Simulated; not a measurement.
LaF3 under changes of volume

One of the cells (12.598 Å³/atom); the others are scaled copies at fixed shape and fractional positions:

```
La F
1.0
     0.00000    2.93164    2.93164
     2.93164    0.00000    2.93164
     2.93164    2.93164    0.00000
La F
1 3
Direct
  0.00000 0.00000 0.00000
  0.75000 0.75000 0.75000
  0.25000 0.25000 0.25000
  0.50000 0.50000 0.50000
```

Measurements of this composition are mostly on another form, of space group No. 165.

```yaml
Program: an electronic-structure code
Functional: PBE
Potentials_or_basis: built-in PAW
Cutoff: "420 eV (not typed: the program's choice for these potentials)"
k_mesh: 8 × 8 × 8
Occupations: fermi-dirac, width 0.05 eV
Spin: no spin polarisation
```

| volume (Å³/atom) | energy over the lowest point (meV/atom) | pressure (GPa) | gap on the mesh (eV) |
| --- | --- | --- | --- |
| 11.842 | 21.30 | 9.2 | 5.31 |
| 12.094 | 9.47 | 5.9 | 5.19 |
| 12.346 | ? | ? | ? |
| 12.598 | 0.00 | 0.3 | 4.93 |
| 12.850 | 1.32 | -2.0 | 4.79 |
| 13.102 | 6.13 | -4.1 | 4.66 |
| 13.354 | 14.08 | -6.0 | 4.53 |

Task: What does the run at 12.346 Å³/atom give?

Result: Energy over the lowest point 2.53 meV/atom; pressure 3.0 GPa; gap on the mesh 5.06 eV.

Worked out: A Birch-Murnaghan fit of order 3 (a polynomial in V^(-2/3)) to the other rows has its minimum at 12.63 Å³/atom with B0 = V·E''(V) = 122 GPa and B' = 4.6. It gives 2.55 meV/atom at 12.346 Å³/atom, against the run's 2.53, and -dE/dV = 3.0 GPa, against 3.0. A straight line through the other rows of the gap, of slope -6.52 eV per unit of ln V, gives 5.05 eV, against the run's 5.06.

Energies are extrapolated to zero smearing.

Caveats: spin-orbit coupling is left out, which moves the levels of the heavy elements.

A mesh can miss the band edges.

Time and hardware: 7 timed runs behind this (PBE single point; inputs of 4 atoms) took 0.59 to 0.86 s of wall time each (median 0.65 s), on 2 threads of Intel Xeon Gold 6455B (Sapphire Rapids). Launch command: `dft run input.yaml --threads 2 --pin off --max-ram 5120MiB --backend cpu --events-out ev --progress --plain --runs-dir out`. The hosts were shared, so the times are rough. The program was a development build.
